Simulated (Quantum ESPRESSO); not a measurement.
**HfPbO3 under changes of volume**

One of the cells (14.351 Å³/atom); the others are scaled copies at fixed shape and fractional positions:

```
Pb Hf O
1.0
     4.15548    0.00000    0.00000
     0.00000    4.15548    0.00000
     0.00000    0.00000    4.15548
Pb Hf O
1 1 3
Direct
  0.00000 0.00000 0.00000
  0.50000 0.50000 0.50000
  0.50000 0.50000 0.00000
  0.50000 0.00000 0.50000
  0.00000 0.50000 0.50000
```

The cell comes from a database or a generator and needn't be the stable form of this composition.

| Item | Value |
| --- | --- |
| Program | Quantum ESPRESSO 7.5 |
| Functional | PBEsol |
| Potentials or basis | GBRV 1.5 PBEsol |
| Cutoff | 612 eV |
| Density cutoff | 4898 eV |
| k mesh | 7 × 7 × 7 |
| Occupations | fermi-dirac, width 0.05 eV |
| Spin | no spin polarisation |

| volume (Å³/atom) | energy over the lowest point (meV/atom) | pressure (GPa) | gap on the mesh (eV) |
| --- | --- | --- | --- |
| 13.490 | 7.08 | 5.8 | 2.83 |
| 13.777 | 0.04 | 1.7 | 2.77 |
| 14.064 | 0.00 | -2.0 | 2.69 |
| 14.351 | ? | ? | ? |
| 14.638 | 18.13 | -8.3 | 2.55 |
| 14.925 | 35.00 | -10.9 | 2.48 |
| 15.212 | 56.37 | -13.3 | 2.42 |

Problem. What does the run at 14.351 Å³/atom give?

Solution. Energy over the lowest point 6.26 meV/atom; pressure -5.3 GPa; gap on the mesh 2.62 eV.

Worked out: A Birch-Murnaghan fit of order 3 (a polynomial in V^(-2/3)) to the other rows has its minimum at 13.92 Å³/atom with B0 = V·E''(V) = 180 GPa and B' = 4.5. It gives 6.26 meV/atom at 14.351 Å³/atom, against the run's 6.26, and -dE/dV = -5.1 GPa, against -5.3. A straight line through the other rows of the gap, of slope -3.48 eV per unit of ln V, gives 2.62 eV, against the run's 2.62.

Energies are extrapolated to zero smearing.

Caveats: spin-orbit coupling is left out, which as a rule narrows the gap of such compounds by several tenths of an eV; an odd mesh through Γ misses points on the zone boundary, where band edges often lie.

Timing: 7 timed runs behind this (PBEsol single point; inputs of 5 atoms) took 28 to 31 s of wall time each (median 30 s), on 2 MPI ranks of Intel Xeon Platinum 8259CL (Skylake/Cascade Lake). Launch command: `OMP_NUM_THREADS=1 mpirun -n 2 pw.x -nk 2 -in pw.in > pw.out`. The hosts were shared, so the times are rough.
